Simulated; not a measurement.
# InTe: computed DOS

```xyz
2
Lattice="3.8824 0.0000 0.0000 0.0000 3.8824 0.0000 0.0000 0.0000 3.8824" Properties=species:S:1:pos:R:3 pbc="T T T"
In    0.0000    0.0000    0.0000
Te    1.9412    1.9412    1.9412
```

The cell is the one relaxed in the Materials Project (mp-2819), not relaxed further here; entries there can be hypothetical.

Spin–orbit coupling is left out, though it moves levels of the heavy atoms by tenths of an eV or more.

Level of theory: DFT, PBEsol, all-electron LAPW, scalar-relativistic.

Numerical set-up: a Γ-centred 11×11×11 k mesh, Fermi–Dirac smearing of 0.05 eV, basis error target 0.5 meV/atom, no spin polarisation.

States per eV and cell, averaged over 0.6 eV, from -5.8 to 0.0 eV, with energies (bin centres) from the Fermi level; empty bins are left out. 

```
E (eV)  total
  -5.6   1.05
  -5.0   1.16
  -4.4   0.47
  -3.8   0.63
  -3.2   1.23
  -2.6   1.19
  -2.0   1.35
  -1.4   1.45
  -0.8   1.51
  -0.2   1.35
```

Time and hardware: the run behind this (2 atoms in its input) took 26 s (wall time) on one thread of Arm Neoverse V2. The host was shared, and the program was a development build.
